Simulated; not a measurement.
A plane-wave DFT run (scalar-relativistic PAW potentials unless the input names others): input and command.

```yaml
crystal:
  lattice:
    - [3.27, 0.0, 0.0]
    - [0.0, 3.27, 0.0]
    - [0.0, 0.0, 3.27]
  atoms:
    - { symbol: Sc, position: [0.5, 0.5, 0.5], spin: 2.0 }
    - { symbol: Pt, position: [0.0, 0.0, 0.0] }
basis:
  ecutwfc: 420
kpoints:
  mp_grid: { grid: [14, 14, 14] }
hamiltonian:
  xc: pbe
scf:
  occupations: { method: gaussian, width: 0.1 }
  max_iter: 80
output:
  forces: true
  eigenvalues: true
  stress: true
```

```bash
dft run input.yaml --threads 1 --pin off --max-ram 2560MiB --backend cpu --events-out ev --progress --plain --runs-dir out
```

**Question.** What is wrong with this input?

**Answer.** The program refuses it, because of a moment without spin polarisation (crystal.atoms[0].spin: not typed → 2.0). Without that key it is accepted.

Abridged log:
```
Error: inconsistent input (magnetization.spin_polarized): false but per-atom `spin:`, `per_species`, `initial_magnetization`, `magnetic_field`, or `spin_locking` is set
```